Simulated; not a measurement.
Input and command of a calculation (plane waves; scalar-relativistic PAW potentials unless the input names others):

```yaml
crystal:
  lattice:
    - [3.0510318227, 0.0, 0.0]
    - [0.0, 3.1861912702, 0.0]
    - [0.0, 0.0, 3.1861912702]
  atoms:
    - { symbol: Ti, position: [0.5, 0.5, 0.5] }
    - { symbol: Zn, position: [0.0, 0.0, 0.0] }
basis:
  ecutwfc: 420
kpoints:
  mp_grid: { grid: [14, 14, 14] }
hamiltonian:
  xc: pbe
  hubbard: { sites: [{ species: Ti, l: f, u_eff: 30.0 }] }
scf:
  occupations: { method: gaussian, width: 0.1 }
  max_iter: 75
output:
  forces: true
  eigenvalues: true
  stress: true
```

```bash
dft run input.yaml --threads 1 --pin off --max-ram 1331MiB --backend cpu --events-out ev --progress --plain --runs-dir out
```

**Question.** Will this input run?

**Answer.** The program refuses it, because of a U on a shell that isn't there (hamiltonian.hubbard: not typed → {"sites": [{"species": "Ti", "l": "f", "u_eff": 30.0}]}). Without that key it is accepted.

Abridged log:
```
Error: inconsistent input (hamiltonian.hubbard.sites[].l, hamiltonian.hubbard.sites[].shell): the file of Ti doesn't list 4f, and it can't be added: PBE doesn't bind the shell 4f of the free atom, whose level lies at +1.05 eV. Type an atom or ion with it (hamiltonian.pseudopotentials.projection_atoms), take another file or name another shell
```